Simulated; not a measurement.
CH2F2 on a (100) slab of GaN (P6_3mc (No. 186)), 6 planes, outer planes GaN (top) and GaN (bottom), 1 a cell of 33.3 Å², relaxed and still whole (its atoms last):

```yaml
crystal:
  lattice:
    - [6.39313, 0.00000, 0.00000]
    - [0.00000, 5.20857, 0.00000]
    - [0.00000, 0.00000, 26.27108]
  atoms:
    - { symbol: Ga, position: [0.50000, 0.00081, 0.30452] }
    - { symbol: Ga, position: [0.00000, 0.00081, 0.30452] }
    - { symbol: N, position: [0.50000, 0.62419, 0.30452] }
    - { symbol: N, position: [0.00000, 0.62419, 0.30452] }
    - { symbol: Ga, position: [0.75000, 0.50081, 0.33964] }
    - { symbol: Ga, position: [0.25000, 0.50081, 0.33964] }
    - { symbol: N, position: [0.75000, 0.12419, 0.33964] }
    - { symbol: N, position: [0.25000, 0.12419, 0.33964] }
    - { symbol: Ga, position: [0.75000, 0.00081, 0.40989] }
    - { symbol: Ga, position: [0.25000, 0.00081, 0.40989] }
    - { symbol: N, position: [0.75000, 0.62419, 0.40989] }
    - { symbol: N, position: [0.25000, 0.62419, 0.40989] }
    - { symbol: Ga, position: [0.00001, 0.49889, 0.44335] }
    - { symbol: Ga, position: [0.50002, 0.49986, 0.44305] }
    - { symbol: N, position: [0.00000, 0.12282, 0.44438] }
    - { symbol: N, position: [0.50000, 0.12417, 0.44361] }
    - { symbol: Ga, position: [0.00002, 0.00353, 0.51892] }
    - { symbol: Ga, position: [0.50001, 0.00483, 0.51670] }
    - { symbol: N, position: [0.00009, 0.62746, 0.51655] }
    - { symbol: N, position: [0.50013, 0.62829, 0.51567] }
    - { symbol: Ga, position: [0.25083, 0.47009, 0.54074] }
    - { symbol: Ga, position: [0.74942, 0.47018, 0.54084] }
    - { symbol: N, position: [0.25190, 0.12114, 0.54986] }
    - { symbol: N, position: [0.74815, 0.12107, 0.54984] }
    - { symbol: F, position: [0.68184, 0.62708, 0.63393] }
    - { symbol: C, position: [0.50906, 0.78061, 0.64380] }
    - { symbol: F, position: [0.33330, 0.63122, 0.63539] }
    - { symbol: H, position: [0.50910, 0.94377, 0.61738] }
    - { symbol: H, position: [0.51261, 0.83161, 0.68434] }
```

The calculation used an electronic-structure code, DFT PBE+D3(BJ), scalar-relativistic, plane waves, PAW. Plane waves to 420 eV, a k mesh through Γ of 3×3×1 on the computed 29-atom cell and Gaussian smearing (0.05 eV); no spin polarisation. A dipole correction removes the field between periodic images along c.

It binds with 0.52 eV a molecule against the clean slab and the free molecule (no zero-point or thermal terms); its shortest contact is H–N 2.52 Å. Take first-order desorption with no barrier to adsorption, no reaction on the face and an assumed prefactor of 10^13 s⁻¹.

Question: How long does a molecule stay at 473 K?

Answer: τ = ν⁻¹·exp(E/k_BT) with k_BT = 0.0408 eV: E/k_BT = 12.8, so τ ≈ 3×10^-8 s. At about one hit a site a second (10⁻⁶ mbar) the coverage is near τ × 1 s⁻¹, so a layer needs roughly 3×10^1 mbar.

Question: Where does its peak lie in a desorption experiment heated at 5 K/s?

Answer: The peak obeys E/(k_B·T_p²) = (ν/β)·exp(−E/k_BT_p). Solving gives T_p ≈ 200 K (E/k_BT_p = 30.2). An error of 0.1 eV in E moves it by about 38 K, and larger molecules have larger prefactors, which lowers it.

Question: Is this physisorption or chemisorption?

Answer: The tightest contact, F–Ga 2.61 Å, is 1.46 times the sum of covalent radii, and deformation and lateral interaction add up to -0.01 eV; about 0.04 e cross the plane between them. This is physisorption.

The clean reference is an ideal cut relaxed in this small cell. Real faces with dangling bonds reconstruct or are passivated, and a lower clean face would weaken the binding, shorten τ and lower T_p.

Wall times, where recorded: PBE+D3(BJ) cell relaxation (4 atoms), 4.7 s on 8 threads; PBE+D3(BJ) single point (3 runs, 5 to 29 atoms), 3.5 to 43 s each on 4 threads; PBE+D3(BJ) relaxation (5 runs, 5 to 29 atoms), 15 s to 34 min each on 4 threads. They ran on various Arm Neoverse and Intel Xeon processors. Launch command of the longest: `dft run input.yaml --threads 4 --pin off --max-ram 10240MiB --backend cpu --events-out ev --progress --plain --runs-dir out`. The times give a sense of scale, and aren't a controlled comparison. The hosts were shared, so the times are rough. The program was a development build.
